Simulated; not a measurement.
## Settings compared: Na₂MgPb

input.yaml:

```yaml
crystal:
  lattice:
    - [5.170338, 0.0, 0.0]
    - [-2.585169, 4.477644, 0.0]
    - [0.0, 0.0, 10.291097]
  atoms:
    - { symbol: Na, position: [0.3333, 0.6667, 0.5808] }
    - { symbol: Na, position: [0.6666, 0.3333, 0.0808] }
    - { symbol: Na, position: [0.3333, 0.6667, 0.9192] }
    - { symbol: Na, position: [0.6667, 0.3334, 0.4192] }
    - { symbol: Mg, position: [0.0, 0.0, 0.25] }
    - { symbol: Mg, position: [0.0, 0.0, 0.75] }
    - { symbol: Pb, position: [0.3333, 0.6667, 0.25] }
    - { symbol: Pb, position: [0.6666, 0.3333, 0.75] }
  symmetry: { tolerance: 0.0003 }
kpoints:
  mp_grid: { grid: [4, 4, 2], shift: [0, 0, 0] }
magnetization:
  spin_polarized: false
scf:
  occupations: { method: fermi_dirac }
hamiltonian:
  pseudopotentials: { kind: paw }
  xc: r2scan
basis:
  ecutwfc: 500
output:
  forces: true
  stress: true
  eigenvalues: true
  write_density: true
  write_potential: true
  elf: true
  volumetric_format: npy
```

Launch command:

```bash
dft run input.yaml --threads 1 --pin off --max-ram 2560MiB --backend cpu --events-out ev --progress --plain --runs-dir out
```

Origin of the cell: a database entry, scaled a little.

The smearing width isn't typed, so it takes its default of 0.1 eV.

Output of this run (shortened):

```
SCF iter   1: F=—  HF=-33650.767437 eV  Δρ=7.99e-3  dr2=1.64e-1  dr2_τ=2.23e-2  defer=1
SCF iter   2: F=—  HF=-33650.755475 eV  Δρ=3.10e-3  dr2=3.80e-2  dr2_τ=1.42e-3  defer=10
SCF iter   3: F=—  HF=-33650.752877 eV  Δρ=7.46e-4  dr2=3.48e-3  dr2_τ=4.69e-5  defer=10
SCF iter   4: F=—  HF=-33650.753520 eV  Δρ=1.77e-4  dr2=1.53e-4  dr2_τ=9.31e-7  defer=10
SCF iter   5: F=—  HF=-33650.753613 eV  Δρ=6.37e-5  dr2=1.53e-5  dr2_τ=2.93e-7  defer=10
SCF iter   6: F=—  HF=-33650.753651 eV  Δρ=1.89e-5  dr2=1.66e-6  dr2_τ=1.84e-8  defer=10
SCF iter   7: F=-33650.753653 eV  HF=-33650.753653 eV  Δρ=4.97e-6  dr2=9.78e-8  dr2_τ=1.38e-9
SCF 1 converged in 7 iterations: F = -33650.753653 eV  dr2 = 9.78e-8
SCF converged after 7 iterations
Free energy (F): -33650.753653 eV
Harris-Foulkes:  -33650.753653 eV  (|F-HF|=8.34e-8)
Internal energy: -33650.721065 eV  (E = F + TS)
E sigma→0 (E₀):  -33650.737359 eV
Entropy (-TS):   -0.032588 eV (-4.073 meV/atom)
Fermi energy:    4.926475 eV
--- Per-component energies (eV) ---
  E_band       = -1896.329509
  E_kinetic    = 1213.286203
  E_local      = -11505.103174  (includes V_loc(G=0)·N_el)
  E_nonlocal   = 1355.497674
  E_hartree    = 4289.840689
  E_xc         = -611.345573
  E_vxc        = -582.462415  (∫ρ·V_xc dr)
  E_paw        = -22541.373042  (= ΣΔE_a)
  E_vpaw       = -1003.592409  (= ΣTr[D̂ρ^β])
  E_aug_tail   = 0.000052  (compensation charges beyond the density's cutoff)
  E_vtau       = 46.371276  (kinetic-family band-sum trace: ∫τ·v_τ [+ j·A + Jᵃ·Aᵃ] dr)
  E_ewald      = -5853.297413
  E_core_change = 1.773519  (= ΣΔE_core)
  E_smearing   = -0.032588  (= −TS)
  Σ components = -33650.753653   (vs F -33650.753653, Δ=0.00e0)
--- Forces (eV/Å), atoms counted from 1 ---
  atom   1  Na     0.000000     0.000000    -0.005461
[… 2 lines left out …]
  atom   4  Na     0.000000    -0.000000     0.005461
  atom   5  Mg    -0.000000     0.000000     0.000000
  atom   6  Mg    -0.000000    -0.000000     0.000000
  atom   7  Pb    -0.000000    -0.000000     0.000000
  atom   8  Pb     0.000000     0.000000     0.000000
  max |Σ_I F_I| component: 6.01e-17 eV/Å
--- Stress (GPa, compression-positive) ---
       -1.155970       0.000000       0.000000
        0.000000      -1.155970       0.000000
        0.000000       0.000000      -0.711239
  P = ⅓ Tr σ = -1.0077 GPa (-10.077 kbar)
```

The same input was run again with these changes:

1. `scf.algorithm` default → density_mixing; `scf.occupations.method` fermi_dirac → tetrahedron_uncorrected
2. `scf.occupations.method` fermi_dirac → gaussian; `scf.occupations.width` default → 0.15
3. `scf.lower_state_search` default → "off"; `scf.algorithm` default → density_mixing; `scf.occupations.width` default → 0.3
4. `scf.max_iter` default → 3

| run | end | SCF iterations | P (GPa) | max force component (eV/Å) | gap on mesh (eV) | moment (μB) | ΔE(σ→0) (meV/atom) |
| --- | --- | --- | --- | --- | --- | --- | --- |
| base | converged | 7 | -1.01 | 0.005 | – | – | 0 |
| 1 | converged | 9 | -1.02 | 0.003 | – | – | 0.45 |
| 2 | converged | 8 | -1.02 | 0.003 | – | – | -0.07 |
| 3 | converged | 10 | -0.71 | 0.027 | – | – | 9.63 |
| 4 | SCF not converged | 3 | – | – | – | – | – |

Energies are compared only where functional, datasets, charge and starting cell are the same.

Not properties of the system: run 3 (too coarse or loose: `scf.occupations.width` = 0.3).

Caveats of the base run: no spin-orbit coupling, though heavy elements are present; the k mesh is coarse if the cell is a metal.

Run 3: wide smearing.

The base run ran for 10 s of wall time on 1 CPU thread(s) of a shared host, from the program's own first density.
